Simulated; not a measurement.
# TaC (Fm-3m): how the settings move a single-point run

Aim: see which settings change the result for TaC (Fm-3m), by how much, and at what cost.

Program: an electronic-structure code. Level of theory: reference: DFT PBE, scalar-relativistic, plane waves, PAW. These are calculated values, not measurements.

1 further run of the same task is left out (set aside as unsound or not needed). Runs told in other sessions of the task aren't counted.

**1. The system as given**

The structure is cubic, space group Fm-3m (No. 225). Conventional cell: a = 4.454 Å, b = 4.454 Å, c = 4.454 Å, α = 90.00°, β = 90.00°, γ = 90.00°. Ta (site symmetry m-3m) has 6 C at 2.23 Å in its first shell of neighbours. C (site symmetry m-3m) is surrounded by 6 Ta at 2.23 Å.

Coordinates:

```cif
data_structure
_symmetry_space_group_name_H-M 'P 1'
_symmetry_Int_Tables_number 1
_cell_length_a 3.1495
_cell_length_b 3.1495
_cell_length_c 3.1495
_cell_angle_alpha 60.000
_cell_angle_beta 60.000
_cell_angle_gamma 60.000
_cell_volume 22.09
loop_
_atom_site_label
_atom_site_type_symbol
_atom_site_fract_x
_atom_site_fract_y
_atom_site_fract_z
_atom_site_occupancy
Ta1 Ta 0.00000 0.00000 0.00000 1
C1 C 0.50000 0.50000 0.50000 1
```

**2. The reference run**

The input, input.yaml:

```yaml
crystal:
  lattice:
    - [0.0, 2.226998583, 2.226998583]
    - [2.226998583, 0.0, 2.226998583]
    - [2.226998583, 2.226998583, 0.0]
  atoms:
    - { symbol: Ta, position: [0.0, 0.0, 0.0] }
    - { symbol: C, position: [0.5, 0.5, 0.5] }
basis:
  ecutwfc: 420
  ecutrho_ratio: 4
kpoints:
  mp_grid: { grid: [10, 10, 10] }
hamiltonian:
  xc: pbe
scf:
  occupations: { method: gaussian, width: 0.05 }
output:
  forces: true
  stress: true
  eigenvalues: true
```

Launch:

```sh
dft run input.yaml --threads 4 --pin off --max-ram 8192MiB --backend cpu --events-out ev --progress --plain --runs-dir out
```

**3. Changing settings: eigensolver.kind davidson**

input.yaml: that of step 2 with these lines changed.

```diff
@@ -17,2 +17,3 @@
   occupations: { method: gaussian, width: 0.05 }
+  eigensolver: { kind: davidson }
 output:
@@ -20,2 +21 @@
   stress: true
-  eigenvalues: true
```

**4. Changing settings: mp_grid.grid [7, 7, 7], occupations.method fermi_dirac, occupations.width 0.001**

input.yaml: that of step 2 with these lines changed.

```diff
@@ -12,3 +12,3 @@
 kpoints:
-  mp_grid: { grid: [10, 10, 10] }
+  mp_grid: { grid: [7, 7, 7] }
 hamiltonian:
@@ -16,3 +16,3 @@
 scf:
-  occupations: { method: gaussian, width: 0.05 }
+  occupations: { method: fermi_dirac, width: 0.001 }
 output:
@@ -20,2 +20 @@
   stress: true
-  eigenvalues: true
```

What does the calculation give? Wanted: for each run, ending; energy change; pressure; gap; force.

**Answer**, as computed:

| run | ending | energy change | pressure (GPa) | gap (eV) | force (eV/Å) | cycles | time |
| --- | --- | --- | --- | --- | --- | --- | --- |
| reference | converged | 0 | 4.7 | 0.00 | 0.00 | 6 | 0.47 s |
| 1: eigensolver.kind davidson | converged | 0.0 meV/atom | 4.7 | 0.00 | 0.00 | 6 | 0.47 s |
| 2: mp_grid.grid [7, 7, 7], occupations.method fermi_dirac, occupations.width 0.001 | converged | +4.2 meV/atom (σ→0) | 4.8 | 0.00 | 0.00 | 6 | 0.34 s |

Residual by cycle in the longest SCF loop of each run; runs are numbered as in the table. The quantity is the density residual dr2, in eV.

| cycle | reference | run 1 | run 2 |
| --- | --- | --- | --- |
| 1 | 3.7e-4 | 4.0e-4 | 9.7e-4 |
| 2 | 8.7e-5 | 8.0e-5 | 1.9e-4 |
| 3 | 2.2e-6 | 1.0e-6 | 1.6e-6 |
| 4 | 1.5e-7 | 2.1e-8 | 7.1e-8 |
| 5 | 2.3e-9 | 6.4e-10 | 3.4e-9 |
| 6 | 9.4e-12 | 6.4e-11 | 8.1e-11 |

**Reading.** The table holds what each change does; none stands out.

**Sources of the measured values.**

Rietveld refinement of X-ray data from a commercial powder gives $a = 4.4557 \pm 0.0001$ Å at room temperature [1]. A 150 nm sputtered (111) film on sapphire, annealed at 1600 °C, is slightly rhombohedral, with a cell angle of 89.7° [2]; this describes the supported film, not the bulk cubic phase.

Magnetic susceptibility places the superconducting transition at 10.3 K both in loose powder [1] and in a flux-grown single crystal [3]. An s-wave fit to the crystal's specific heat gives a lower 9.7 K [3]. A 3 nm epitaxial (111) film on 4H-SiC has its resistive transition at 9.1 K, which the source considers consistent with stoichiometric cubic TaC [4]. Carbon vacancies, common in this carbide, lower the transition temperature.

The normal-state electronic specific-heat coefficient is $3.1 \pm 0.8$ mJ mol$^{-1}$ K$^{-2}$ for pressed powder [1]. The crystal gives 2.21 mJ mol$^{-1}$ K$^{-2}$, from a fit that left the coefficient free in case part of the sample was not superconducting [3]. Electron-phonon coupling raises this coefficient above the bare band-structure value by a factor $1+\lambda$.

The coupling constant $\lambda$, derived from the McMillan formula with $\mu^* = 0.13$, is $0.65 \pm 0.03$ for the powder [1] and 0.986 for the crystal [3]. With nearly equal transition temperatures, the difference lies in the Debye temperatures used; the larger $\lambda$ rests on a resistive one that is unusually low for so stiff a carbide, and is therefore doubtful.

Sources

[1] "Superconductivity and topological aspects of the rock-salt carbides NbC and TaC" (2020, arXiv:2006.02321)
[2] "Designing low-cost TaC virtual substrates for $Al_xGa_{1-x}N$ epitaxy" (2022, arXiv:2208.11769)
[3] "Superconductivity in centrosymmetric topological superconductor candidate TaC" (2021, arXiv:2102.02003)
[4] "Bottom-up growth of monolayer honeycomb SiC" (2023, arXiv:2301.06498)

Cost: 3 timed runs behind this (inputs of 2 atoms) took 0.34 to 0.47 s of wall time each, on 4 threads of Arm Neoverse V1. Among them: PBE single point, 0.47 s. The hosts were shared with other jobs. The program was a development build.
